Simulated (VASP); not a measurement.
# BeTe: relaxation on RPA forces

BeTe, P1 (no. 1), 2 atoms in the cell. PBE, RPA forces; PAW potentials Te_GW, Be_GW (PBE set).

## Input

INCAR.step1:
```
ISMEAR = 0 ; SIGMA = 0.05
EDIFF = 1E-8 ; PREC = Accurate
LASPH = True ; LREAL = False
LCHARG = False ; ENCUT = 250
GGA = PE ; LWAVE = True
ALGO = Normal ; ISYM = 0
```

INCAR.step2:
```
ISMEAR = 0 ; SIGMA = 0.05
EDIFF = 1E-8 ; PREC = Accurate
LASPH = True ; LREAL = False
LCHARG = False ; ENCUT = 250
GGA = PE ; ALGO = RPAR
LRPAFORCE = True ; LFOCKSTD = True
NOMEGA = 8 ; ISIF = 0
PRECFOCK = Normal ; LWAVE = False
MAXMEM = 3500 ; ISYM = 0
IBRION = 2 ; NSW = 8
EDIFFG = -0.02 ; POTIM = 0.3
```

KPOINTS:
```
k-points
0
Gamma
  2 2 2
```

POSCAR:
```
BeTe
1.0
    0.0000000000      2.7700000000      2.7700000000
    2.7700000000      0.0000000000      2.7700000000
    2.7700000000      2.7700000000      0.0000000000
Te Be
1 1
Direct
    0.7415000000      0.7562800000      0.7522090000
    0.0067470000      0.0194940000     -0.0176760000
```

Commands (each step's output is kept before the next begins):
```
cat potpaw_PBE.64/Te_GW/POTCAR potpaw_PBE.64/Be_GW/POTCAR > POTCAR
cp INCAR.step1 INCAR
mpirun -np 4 vasp_std > vasp.out
cp INCAR.step2 INCAR
mpirun -np 4 vasp_std > vasp.out
```

## Result

Largest RPA force by step (eV/Å):

| Step | Force |
|---|---|
| 1 | 0.698 |
| 2 | 0.278 |
| 3 | 0.048 |
| 4 | 0.05 |
| 5 | 0.02 |

VASP 6.6.1 took 902 s on 4 cores (Intel Xeon Platinum 8259CL @ 2.50GHz (Skylake/Cascade Lake)), a shared host.
